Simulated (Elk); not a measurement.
Runs of Elk 11.2.3 (patched build) on BeSe. It takes space group F-43m (No. 216, cubic). The conventional cell has a = 5.070 Å, b = 5.070 Å, c = 5.070 Å, α = 90.00°, β = 90.00°, γ = 90.00°. Se (site symmetry -43m) has 4 Be at 2.20 Å as nearest neighbours. Around Be (site symmetry -43m) lie 4 Se at 2.20 Å. 

```tsv
level	mixtype	beta0	metagga	epspot	tforce	gap on the mesh (eV)
TB-mBJ	1	0.15	yes	-	-	3.52
LDA	-	-	-	1e-06	yes	2.47
PBEsol	-	-	-	1e-06	yes	2.48
PBE	-	-	-	1e-06	yes	(a)
```

Alike in all rows: task band structure; potentials or basis APW+lo; no spin polarisation; cell as given; k mesh 9 × 9 × 9; smearing fermi-dirac 0.05 eV; rgkmax 8.

Estimate the missing entries.

(a) 2.62.

Caveats: some core charge leaks from the spheres; the mesh misses the band edges, which the band path finds closer together (some runs); this is a model potential without an energy functional, so only levels have meaning (some runs).

A k mesh can miss the band edges, and the runs leave out spin-orbit coupling on Se.

Wall-clock times with 2 atoms in the input: PBE band structure, 31 s; LDA band structure, 31 s; PBEsol band structure, 31 s; TB-mBJ band structure, 1.7 min. They ran on 2 threads of Arm Neoverse V1. Each time covers all that its run computed. The hosts were shared with other jobs, which can slow a run.
